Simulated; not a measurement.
All numbers below come from an electronic-structure code, DFT PBE, scalar-relativistic, plane waves, PAW. Settings: cutoff 420 eV, Γ-centred meshes spaced at most about 0.3 Å⁻¹, and about 0.25 Å⁻¹ or finer for metals (2π included), Gaussian smearing. Spin is collinear in cells that carry moments; the others ran without spin or lost their moments.

Each guess is relaxed in cell and atoms at zero pressure, on a coarse mesh first where it starts far from rest and then on a converged one. The steps can't lower the symmetry of the start, but it can rise. Energies are static (0 K, no zero-point motion).

Two unrelaxed guesses for ZnSO4:

A.

```yaml
crystal:
  lattice:
    - [0.00000, 3.39705, 3.39705]
    - [3.39705, 0.00000, 3.39705]
    - [3.39705, 3.39705, 0.00000]
  atoms:
    - { symbol: Zn, position: [0.75000, 0.75000, 0.75000] }
    - { symbol: S, position: [0.00000, 0.00000, 0.00000] }
    - { symbol: O, position: [0.37592, 0.37592, 0.87224] }
    - { symbol: O, position: [0.37592, 0.87224, 0.37592] }
    - { symbol: O, position: [0.37592, 0.37592, 0.37592] }
    - { symbol: O, position: [0.87224, 0.37592, 0.37592] }
```

B.

```yaml
crystal:
  lattice:
    - [3.41372, 0.00000, 0.00000]
    - [0.00000, 3.41372, 0.00000]
    - [0.00000, 0.00000, 5.72008]
  atoms:
    - { symbol: Zn, position: [0.50000, 0.50000, 0.50000] }
    - { symbol: S, position: [0.00000, 0.00000, 0.00000] }
    - { symbol: O, position: [0.00000, 0.00000, 0.59933] }
    - { symbol: O, position: [0.50000, 0.50000, 0.09935] }
    - { symbol: O, position: [0.50000, 0.50000, 0.90065] }
    - { symbol: O, position: [0.00000, 0.00000, 0.40067] }
```

Question: Which guess leads to the lower structure, and by how much?

Answer: B ends lower, by 0.92 eV/atom. A: F-43m at 13.1 Å³/atom → F-43m at 10.5 Å³/atom; B: P4/mmm at 11.1 Å³/atom → P4/mmm at 14.5 Å³/atom. Counting O atoms around S and Zn (those within 1.25 times the shortest such distance or 1.15 times the sum of covalent radii; the shortest distance is added where it is long for a bond), the end of A has Zn 12 from 2.6 Å, S 12 from 2.6 Å and the end of B has Zn 8 from 2.3 Å, S 8 from 2.3 Å. The end of B holds O–O pairs (shortest 1.48 Å, as in peroxide); in the end of A the shortest O–O distance is 2.18 Å. End of A. Conventional cell: a = 6.309 Å. Around Zn lie 12 O at 2.61 Å and 4 S at 2.73 Å; S has 12 O at 2.62 Å and 4 Zn at 2.73 Å; O has 6 O at 2.18–2.28 Å, 3 Zn at 2.61 Å and 3 S at 2.62 Å. End of B. Conventional cell: a = 3.041 Å, c = 9.396 Å. Around Zn lie 8 O at 2.29 Å; S has 8 O at 2.27 Å; O on its first site is surrounded by 1 O at 1.59 Å and 4 Zn at 2.29 Å; 1 more site not described.

Ends held by symmetry can be saddle points. Neither end is the lowest form computed: that has space group Pnma (No. 62), is reached from a Materials Project cell and lies 1.89 eV/atom below the better end. Even the lowest of the cells shown lies +0.52 eV/atom against the elements. No dispersion correction is applied, so the spacing and binding between layers, chains or molecules are poorly described (P4/mmm), and this can change margins and order among such cells. A magnetic state wasn't ruled out in cells without spin, among them P4/mmm. The magnetic state reached may not be the lowest. Some structure types and database cells were kept out of the candidates from the start, so a known form may be missing.
